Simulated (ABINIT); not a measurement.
The system is Cd2TeSe.

```
Te Cd Se
1.0
     4.49985    0.00000    0.00000
     0.00000    4.49985    0.00000
     0.00000    0.00000    6.32643
Te Cd Se
1 2 1
Direct
  0.00000 0.00000 0.50000
  0.00000 0.50000 0.23232
  0.50000 0.00000 0.76768
  0.50000 0.50000 0.00000
```

The cell comes from a database or a generator and needn't be the stable form of this composition.

| Quantity | Value |
| --- | --- |
| Program | ABINIT 10.8.3 (patched build) |
| Task | single point |
| Functional | PBE |
| Potentials or basis | JTH PAW PBE v2.0 |
| Cutoff | 599 eV |
| k mesh | 6 × 6 × 4 |
| Occupations | fermi-dirac, width 0.05 eV |
| Spin | no spin polarisation |

On this cell: pressure 1.2 GPa; largest force 0.005 eV/Å; band gap on the k mesh 0.45 eV, direct.

The same run follows on a disturbed copy (atoms moved at random, drawn with an rms of 0.05 Å):

```
Te Cd Se
1.0
     4.49985    0.00000    0.00000
     0.00000    4.49985    0.00000
     0.00000    0.00000    6.32643
Te Cd Se
1 2 1
Cartesian
  -0.0054 0.0107 3.1655
  -0.0406 2.2351 1.4617
  2.2857 0.0175 4.8469
  2.2492 2.2201 0.0111
```

Problem. What changes?

Solution. The energy moves by +3.6 meV/atom; pressure 1.2 GPa; largest force 0.302 eV/Å; band gap on the k mesh 0.45 eV, direct.

Forces in eV/Å, atoms in the order of the input:
```
Te   0.206 -0.158 -0.047
Cd   0.151  0.106  0.073
Cd  -0.178 -0.173  0.065
Se  -0.179  0.226 -0.090
```

Stress tensor (GPa, compression positive):
```
 1.46 -0.02 -0.05
-0.02  1.01  0.09
-0.05  0.09  1.28
```

Caveats: spin-orbit coupling is left out, which moves the levels of the heavy elements.

Timing: of two timed runs behind this (PBE single point; inputs of 4 atoms), the shorter needed 5.2 min of wall time and the longer 7.9 min, on one thread of Intel Xeon Platinum 8259CL (Skylake/Cascade Lake). Launch command: `abinit run.abi > log 2>&1`. The hosts were shared, so the times are rough.
